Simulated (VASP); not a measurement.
The system is YSb.

```xyz
2
Lattice="0.0000 3.0950 3.0950 3.0950 0.0000 3.0950 3.0950 3.0950 0.0000" Properties=species:S:1:pos:R:3 pbc="T T T"
Y     3.0950    3.0950    3.0950
Sb    0.0000    0.0000    0.0000
```

- Program: VASP 6.6.1
- Task: relaxation of cell and atoms
- Functional: RPBE
- Potentials or basis: VASP PAW PBE potentials, release 64 (Y_sv, Sb)
- Cutoff: 600 eV
- k mesh: 10 × 10 × 10
- Occupations: methfessel-paxton, width 0.1 eV
- Spin: no spin polarisation

At the start: pressure 2.1 GPa; volume 29.65 Å³/atom.

Problem. How do energy, volume and symmetry change on relaxing?

Solution. Over 3 steps the energy falls by 6.7 meV/atom and the volume is 30.71 Å³/atom (+3.6 %); space group Fm-3m (No. 225, to 0.05 Å).

Step by step:
| step | energy change (eV) | largest force (eV/Å) | pressure (GPa) | volume (Å³) |
| --- | --- | --- | --- | --- |
| 1 | 0.0000 | 0.0000 | 2.09 | 59.29 |
| 2 | -0.0092 | 0.0000 | -1.07 | 62.67 |
| 3 | -0.0134 | 0.0000 | 0.01 | 61.42 |

Final structure:
```
Y Sb
1.0
     0.00000    3.13157    3.13157
     3.13157    0.00000    3.13157
     3.13157    3.13157    0.00000
Y Sb
1 1
Direct
  0.50000 0.50000 0.50000
  0.00000 0.00000 0.00000
```

Caveat: the PAW data sets were made with another functional, which shifts forces and pressure a little.

The RPBE cell relaxation behind this (2 atoms in its input) took 89 s on one MPI rank of Intel Xeon Platinum 8375C (Ice Lake). The command was `mpirun -np 1 vasp_std > vasp.out`. The host was shared with other jobs, which can slow a run.
